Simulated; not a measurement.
# A run on CoSn2 that went wrong

The input below was meant for crystalline CoSn2, with PBE, plane waves and PAW.

```yaml
crystal:
  lattice:
    - [-1.6841058025, 1.6841058025, 1.4438594445]
    - [1.6841058025, -1.6841058025, 1.4438594445]
    - [1.6841058025, 1.6841058025, -1.4438594445]
  atoms:
    - { symbol: Co, position: [0.25, 0.25, 0.0] }
    - { symbol: Co, position: [0.75, 0.75, 0.0] }
    - { symbol: Sn, position: [0.658, 0.158, 0.816] }
    - { symbol: Sn, position: [0.158, 0.342, 0.5] }
    - { symbol: Sn, position: [0.342, 0.842, 0.184] }
    - { symbol: Sn, position: [0.842, 0.658, 0.5] }
basis:
  ecutwfc: 420
kpoints:
  mp_grid: { grid: [8, 8, 8] }
hamiltonian:
  xc: pbe
scf:
  occupations: { method: gaussian, width: 0.1 }
  max_iter: 52
output:
  forces: true
  stress: true
  eigenvalues: true
```

Command:

```bash
dft run input.yaml --threads 1 --pin off --max-ram 2560MiB --backend cpu --events-out ev --progress --plain --runs-dir out
```

The program printed (HF is the Harris–Foulkes energy, dr2 the density residual in eV):

```text
Pseudopotential: Co, paw, valence charge 17, recommended cutoff 420 eV (normal)
Pseudopotential: Sn, paw, valence charge 14, recommended cutoff 420 eV (normal)
Crystal: 6 atoms, lattice volume = 16.380 Å³
Basis set: ecut = 420 eV, 329 PW (Γ), exchange–correlation on 40×40×40 points (8 copies of the dense FFT grid, shifted against one another)
Bands: 54, of which v1, the nominal top of the filled ones, is band 45 counted from 1 (44 counted from 0)
Symmetry: 16 space group operations
Space group: I4/mcm (ITA 140), of the structure as read, at distance tolerance 2.5e-5 Å
k-points: 59 of 512
Initial density: superposition of atomic densities, corrected by the library's trained network
SCF iter   1: HF=-34005.994064 eV  Δρ=3.87e0  dr2=9.40e2
SCF iter   2: HF=-33657.573267 eV  Δρ=1.56e0  dr2=2.36e2
SCF iter   3: HF=-33582.523987 eV  Δρ=4.68e-1  dr2=8.56e0
SCF iter   4: HF=-33559.853814 eV  Δρ=3.23e-1  dr2=1.27e1
   ...
SCF iter   8: HF=-33556.171787 eV  Δρ=8.75e-4  dr2=5.64e-5
SCF iter   9: HF=-33556.171008 eV  Δρ=1.54e-4  dr2=1.81e-6
SCF iter  10: F=-33556.171012 eV  HF=-33556.171012 eV  Δρ=2.14e-5  dr2=1.82e-8
SCF 1 converged in 10 iterations: F = -33556.171012 eV  dr2 = 1.82e-8
  Residual-converged pass: ⟨swp⟩=1.7  max |occ|·‖R‖ = 4.7e-6 eV (tolerance 6.7e-6 eV) dr2=1.82e-8  dr2_onsite=5.61e-8  max |Δocc| = 5.7e-9
SCF converged after 10 iterations
Free energy (F): -33556.171012 eV
E sigma→0 (E₀):  -33556.165775 eV
Entropy (-TS):   -0.010474 eV (-1.746 meV/atom)
Fermi energy:    112.417509 eV
--- Forces (eV/Å), atoms counted from 1 ---
  atom   1  Co     0.00000000     0.00000000     0.00000000
  atom   2  Co     0.00000000     0.00000000     0.00000000
  atom   3  Sn    -3.74274524    -3.74274524     0.00000000
  atom   4  Sn     3.74274524    -3.74274524    -0.00000000
  atom   5  Sn     3.74274524     3.74274524     0.00000000
  atom   6  Sn    -3.74274524     3.74274524    -0.00000000
--- Stress (GPa, compression-positive) ---
    14618.145977       0.000000       0.000000
        0.000000   14618.145977       0.000000
        0.000000      -0.000000   13875.687632
  P = ⅓ Tr σ = 14370.6599 GPa (143706.599 kbar)
```

Task: What is the cause?
A. A relaxation cut at too few steps
B. Lattice vectors converted from bohr twice
C. No spin polarisation on a magnet
D. Starting moments far too small
E. A cutoff meant in rydberg typed as eV

Result: B. Every length is 0.529 of its true value, so the cell is crushed to 15 % of its volume. The cure is the vectors in angstrom.

Mended input, as a difference (which also takes the iteration limit of the reference run):

```diff
 crystal:
   lattice:
-    - [-1.6841058025, 1.6841058025, 1.4438594445]
-    - [1.6841058025, -1.6841058025, 1.4438594445]
-    - [1.6841058025, 1.6841058025, -1.4438594445]
+    - [-3.1825, 3.1825, 2.7285]
+    - [3.1825, -3.1825, 2.7285]
+    - [3.1825, 3.1825, -2.7285]
 scf:
-  max_iter: 52
```

Result of the mended run: a largest force of 0.855 eV/Å, no gap. The faulty run's energy lay 132 eV per atom higher.

The mended run took 12 s on 1 thread of Intel(R) Xeon(R) 6975P-C (Granite Rapids) (shared host), peak memory 0.56 GiB.